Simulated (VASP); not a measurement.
NbTe4:

```
Nb Te
1.0
     6.49900    0.00000    0.00000
     0.00000    6.49900    0.00000
     0.00000    0.00000    6.83700
Nb Te
2 8
Direct
  0.00000 0.00000 0.25000
  0.00000 0.00000 0.75000
  0.14250 0.33160 0.00000
  0.66840 0.14250 0.00000
  0.85750 0.66840 0.00000
  0.33160 0.85750 0.00000
  0.85750 0.33160 0.50000
  0.33160 0.14250 0.50000
  0.14250 0.66840 0.50000
  0.66840 0.85750 0.50000
```

| Item | Value |
| --- | --- |
| Program | VASP 6.6.1 |
| Task | relaxation of cell and atoms |
| Functional | r2SCAN |
| Potentials or basis | VASP PAW PBE potentials, release 64 (Nb_sv, Te) |
| Cutoff | 600 eV |
| k mesh | 6 × 6 × 6 |
| Occupations | methfessel-paxton, width 0.1 eV |
| Spin | no spin polarisation |

At the start: pressure 1.6 GPa; volume 28.88 Å³/atom.

Problem. Where does the relaxation end?

Solution. Over 13 steps the energy falls by 12.3 meV/atom and the volume is 30.26 Å³/atom (+4.8 %); space group P4/mcc (No. 124, to 0.05 Å).

Step by step:
| step | energy change (eV) | largest force (eV/Å) | pressure (GPa) | volume (Å³) |
| --- | --- | --- | --- | --- |
| 1 | 0.0000 | 0.3261 | 1.61 | 288.77 |
| 2 | -0.0483 | 0.3913 | -1.21 | 301.07 |
| 3 | -0.0588 | 0.3413 | -0.42 | 297.42 |
| 4 | -0.0984 | 0.1967 | -0.15 | 298.31 |
| 5 | -0.1160 | 0.0789 | 0.24 | 299.43 |
| 6 | -0.1196 | 0.0741 | -0.14 | 301.96 |
| 7 | -0.1196 | 0.0739 | -0.16 | 302.20 |
| 8 | -0.1217 | 0.0271 | 0.07 | 302.13 |
| 9 | -0.1217 | 0.0271 | 0.07 | 302.13 |
| 10 | -0.1226 | 0.0081 | -0.03 | 302.75 |
| 11 | -0.1226 | 0.0027 | -0.05 | 302.93 |
| 12 | -0.1227 | 0.0122 | 0.04 | 302.50 |
| 13 | -0.1227 | 0.0089 | 0.01 | 302.63 |

Final structure:
```
Nb Te
1.0
     6.60314    0.00000    0.00000
     0.00000    6.60314    0.00000
     0.00000    0.00000    6.94093
Nb Te
2 8
Direct
  0.00000 0.00000 0.25000
  0.00000 0.00000 0.75000
  0.13911 0.32296 0.00000
  0.67704 0.13911 0.00000
  0.86089 0.67704 0.00000
  0.32296 0.86089 0.00000
  0.86089 0.32296 0.50000
  0.32296 0.13911 0.50000
  0.13911 0.67704 0.50000
  0.67704 0.86089 0.50000
```

Caveat: the PAW data sets were made with another functional, which shifts forces and pressure a little.

Run time: the r2SCAN cell relaxation behind this (10 atoms in its input) needed 2.2 h of wall time on 4 MPI ranks of AMD EPYC 7R13 (Zen 3). The command was `mpirun -np 4 vasp_std > vasp.out`. The host was shared, so the time is rough.
